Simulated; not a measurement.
Theory: DFT PBE, scalar-relativistic, plane waves, PAW. Settings: cutoff 420 eV, Γ-centred meshes spaced at most about 0.3 Å⁻¹, and about 0.25 Å⁻¹ or finer for metals (2π included), Gaussian smearing. No spin polarisation.

Each guess is relaxed in cell and atoms at zero pressure, on a coarse mesh first where it starts far from rest and then on a converged one. The steps can't lower the symmetry of the start, but it can rise. Energies are static (0 K, no zero-point motion).

Two unrelaxed guesses for In2Au:

A.

```
In Au
1.0
     4.62859    0.00000    0.00000
     0.00000    4.62859    0.00000
     0.00000    0.00000    3.04911
In Au
2 1
Cartesian
  0.0000 2.3143 1.5246
  2.3143 0.0000 1.5246
  0.0000 0.0000 0.0000
```

B.

```
In Au
1.0
     5.60963    0.00000    0.00000
     0.00000    5.60963    0.00000
     0.00000    0.00000    4.82148
In Au
2 1
Direct
  0.00000 0.50000 0.00000
  0.50000 0.00000 0.00000
  0.50000 0.50000 0.00000
```

Question: Which guess leads to the lower structure, and by how much?

Answer: A ends lower, by 194 meV/atom. A: P4/mmm at 21.8 Å³/atom → P4/mmm at 26.0 Å³/atom; B: P4/mmm at 50.6 Å³/atom → P4/mmm at 31.2 Å³/atom. Counting all near atoms (those within 1.25 times the shortest distance at each site; a plus sign parts nearer from farther groups), the end of A has In 8, Au 8 and the end of B has In 2+2, Au 4+2. End of A. Conventional cell: a = 4.577 Å, c = 3.718 Å. Around In lie 4 Au at 2.95 Å, 4 In at 3.24 Å and 2 In at 3.72 Å; Au has 8 In at 2.95 Å. End of B. Conventional cell: a = 5.452 Å, c = 3.152 Å. Around In lie 2 Au at 2.73 Å and 2 In at 3.15 Å; Au is surrounded by 4 In at 2.73 Å and 2 Au at 3.15 Å.

Ends held by symmetry can be saddle points. Neither end is the lowest form computed: that has the fluorite type, space group Fm-3m (No. 225), is reached from a cell as deposited in COD and lies 162 meV/atom below the better end. These runs have no spin–orbit coupling, which can matter for Au. Some structure types and database cells were kept out of the candidates from the start, so a known form may be missing.
